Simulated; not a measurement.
**Two inputs for BaH2**

Cell: a COD entry, taken as it stands.

Space group Pnma (No. 62); a = 6.7920, b = 4.1680, c = 7.8580 Å.

| site | Wyckoff | site symmetry | x | y | z |
| --- | --- | --- | --- | --- | --- |
| Ba | 4c | .m. | 0.2603 | 0.2500 | 0.8886 |
| H5 | 4c | .m. | 0.0430 | 0.2500 | 0.1740 |
| H9 | 4c | .m. | 0.6460 | 0.2500 | 0.9135 |

One atom of each set is listed.

Reference run. The numbers come from a DFT calculation (PBE, plane waves and PAW (field gradients read without the response of the frozen cores, which leaves them typically 4 to 6 % off), scalar-relativistic, 420 eV cutoff, Γ-centred 4×7×4 k-points, Fermi–Dirac smearing 0.02 eV).

(1) The input is changed as follows: `scf.algorithm`: not typed → density_mixing; `basis.ecutwfc`: not typed → 350 eV. What happens to V_zz (10²¹ V/m²) and η?

Results:

(1) 

| site | V_zz reference | η reference | V_zz changed | η changed |
| --- | --- | --- | --- | --- |
| Ba | -6.99 | 0.08 | -6.99 | 0.08 |
| H5 | 0.020 | 0.44 | 0.019 | 0.44 |
| H9 | 0.10 | 0.33 | 0.099 | 0.32 |

No V_zz moves by more than 0.01. SCF iterations: 6 and 6. New warnings: cutoff below recommended. In the changed run the cutoff of 350 eV lies below the one recommended for these PAW files, yet the gradients stay close to the reference.

On the reference run: The largest force is 0.3 eV/Å, so the atoms aren't at the calculated equilibrium and relaxing them would move these values. Without spin–orbit coupling (the program notes it for Ba) the gradients can shift by some per cent, and by up to a factor of two, as the program warns.

Timing: of two timed runs behind this (inputs of 12 atoms), the shorter needed 4.9 s of wall time and the longer 7.1 s, on one thread of AMD EPYC 9R45 (Zen 5). Launch command: `dft run input.yaml --threads 1 --pin off --max-ram 3072MiB --backend cpu --events-out ev --progress --plain --runs-dir out`. The hosts were shared with other jobs. The program was a development build.
